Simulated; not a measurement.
A 2-atom cell of MgSe (F-43m) from a materials database, relaxed with r2SCAN: the symmetry is F-43m (No. 216, cubic); a = 5.947 Å in the conventional setting, 26.29 Å³ an atom. Mg is surrounded by 4 Se at 2.58 Å; Se is surrounded by 4 Mg at 2.58 Å. One-shot G0W0@PBE on a 4×4×4 mesh (contour deformation, no spin-orbit coupling), from a PBE gap of 2.641 eV over the mesh points (the G0W0 gap is direct on the mesh); the number N of bands summed and the screening cutoff rise together. (Simulation; spin polarisation is off.)

```csv
N,cutoff (eV),1000/N,G0W0 gap (eV)
98,80,10.204,3.979
210,140,4.762,4.086
```

Question: Lay a straight line in 1000/N through these rows.

Answer: The slope is -0.0197 eV per unit of 1000/N and the intercept 4.180 eV.

Question: Predict the gap at N = 376 (210 eV).

Answer: 4.180 + (-0.0197) × 2.660 = 4.128 eV; the run gives 4.127 eV, -0.001 eV from the line.

Question: With that run's result added, what limit do the last two rows suggest?

Answer: Their slope is (4.127 − 4.086)/(2.660 − 4.762) = -0.0195, which meets 1/N = 0 at 4.18 eV, against 4.180 eV from the first line. The two lines nearly agree; the k mesh isn't extrapolated.

Spin-orbit coupling is left out.

Time and hardware: 3 timed runs behind this (inputs of 2 atoms) took 7.7 s to 2.3 min of wall time each, on 2 threads of Arm Neoverse V1. Launch command: `dft run input.yaml --threads 2 --pin off --max-ram 3686MiB --backend cpu --events-out ev --progress --plain --runs-dir out`. The hosts were shared, so the times are rough. The program was a development build.
